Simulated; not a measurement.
SrHfN$_{2}$: all-electron results

```
CELL_PARAMETERS angstrom
1.67836 0.96900 5.92203
-1.67836 0.96900 5.92203
0.00000 -1.93801 5.92203
ATOMIC_POSITIONS crystal
Sr 0.00000 0.00000 0.00000
Hf 0.50000 0.50000 0.50000
N 0.23263 0.23263 0.23263
N 0.76737 0.76737 0.76737
```

Atoms are numbered in the order listed.

Structure from Materials Project entry mp-9383 (possibly hypothetical), not relaxed further.

Spin–orbit coupling is left out, though it moves levels of the heavy atoms by tenths of an eV or more.

All numbers are computed: DFT, PBE, all-electron LAPW, scalar-relativistic; DFT, PBE, PAW with the program's default frozen-core files, scalar-relativistic.

For LAPW: a Γ-centred 10×10×10 k mesh, Fermi–Dirac smearing of 0.01 eV, basis error target 1 meV/atom, no spin polarisation. PAW takes a cutoff of 420 eV at this cell. The runs share mesh, smearing and spin set-up. Values come from LAPW unless marked.

- Pressure at this cell: 0.36 GPa
- Band gap: 0.31 eV, indirect from Γ to F (0.5, 0, 0.5) (so small a gap may close at points that the mesh and path miss)
- Stress xx, yy, zz (compression positive): 0.44, 0.44, 0.21 GPa
- Largest force: 0.123 eV/Å on N3
- Smallest direct gap on the path: 0.89 eV
- Löwdin charges (with 0.41 e of the cell spilling out of the atomic basis, so their sizes and signs hang on that basis): Sr1 1.66, Hf2 0.97, N3 -1.11 e
- Bader charges (from the PAW run): Sr1 +1.36, Hf2 +2.27, N3 -1.81 e
- Volume per atom: 14.45 Å³

Time and hardware: of two timed runs behind this (inputs of 4 atoms), the shorter needed 38 s of wall time and the longer 3 min, on one thread (processor not recorded). Launch command: `dft run input.yaml --threads 1 --pin off --max-ram 4096MiB --backend cpu --events-out ev --progress --plain --runs-dir out`. The program was a development build.
